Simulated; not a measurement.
# YN: a tetragonal deformation path

The task here is to estimate one member of a computed series from the others.

Method: DFT PBE, scalar-relativistic, plane waves, PAW.

### The system as given

Symmetry: F-43m, No. 216, cubic system. Conventional cell: a = 5.296 Å, b = 5.296 Å, c = 5.296 Å, α = 90.00°, β = 90.00°, γ = 90.00°. Y (site symmetry -43m) has 4 N at 2.29 Å as nearest neighbours. Around N (site symmetry -43m) lie 4 Y at 2.29 Å.

Coordinates:

```xyz
2
Lattice="0.0000 2.6480 2.6480 2.6480 0.0000 2.6480 2.6480 2.6480 0.0000" Properties=species:S:1:pos:R:3 pbc="T T T"
Y     0.0000    0.0000    0.0000
N     3.9720    3.9720    3.9720
```

The structure comes from the Materials Project (structure only).

The first run:

File input.yaml:

```yaml
crystal:
  lattice:
    - [0.0, 2.647993, 2.647993]
    - [2.647993, 0.0, 2.647993]
    - [2.647993, 2.647993, 0.0]
  atoms:
    - { symbol: "Y", position: [0.0, 0.0, 0.0] }
    - { symbol: "N", position: [0.75, 0.75, 0.75] }
basis:
  ecutwfc: 420
kpoints:
  mp_grid: { grid: [6, 6, 6] }
hamiltonian:
  xc: pbe
scf:
  occupations: { method: gaussian, width: 0.1 }
output:
  forces: true
  stress: true
  eigenvalues: true
```

Among the steps run: A first look at the start; The undisturbed cell; Point ρ = 0.707; At ρ = 1.414; Point ρ = 0.850; ρ = 1.200; Point ρ = 0.780; At ρ = 1.300; At ρ = 0.920; Point ρ = 1.100; At ρ = 0.650; Point ρ = 1.500; ρ = 0.960; At ρ = 1.050.

One table of the session follows, with a row left open; its other results are not shown here.

Collected from the runs (energy zero: the undisturbed cell):

```
    ρ  ΔE (meV/atom)  pressure (GPa)  gap on the mesh (eV)
0.650           85.8           -10.6                  1.46
0.707              ?               ?                     ?
0.780           29.5            -4.7                  1.82
0.850           17.3            -2.7                  1.90
0.920            6.4            -1.5                  1.95
0.960            1.8            -1.2                  1.97
1.000            0.0            -1.1                  2.04
1.050            3.7            -1.2                  1.98
1.100           16.7            -1.6                  1.91
1.200           80.0            -2.9                  1.52
1.300          203.5            -4.6                  1.12
1.414          424.7            -6.5                  0.41
1.500          646.0            -7.8                  0.00
```

**Question.** Estimate the row for ρ = 0.707.

Worked estimate for «ΔE (meV/atom)». A straight line through the neighbours (0.650, 85.8) and (0.780, 29.5) gives 85.8 + (29.5 − 85.8) × (0.707 − 0.650) / (0.780 − 0.650) = 61.1; a parabola fitted to 3 rows on both sides gives 55.7.

As computed: ΔE (meV/atom): 49.6; pressure (GPa): -7.7; gap on the mesh (eV): 1.67. In «ΔE (meV/atom)» the line misses by +11.5 and the parabola by +6.1.

Where the gap reads zero, the mesh chosen for the insulator is on the coarse side.

Run times: 14 of the runs behind this (PBE single point; inputs of 2 atoms) needed 0.95 to 4.5 s of wall time each (median 4 s), on one thread (processor not recorded). The program was a development build.
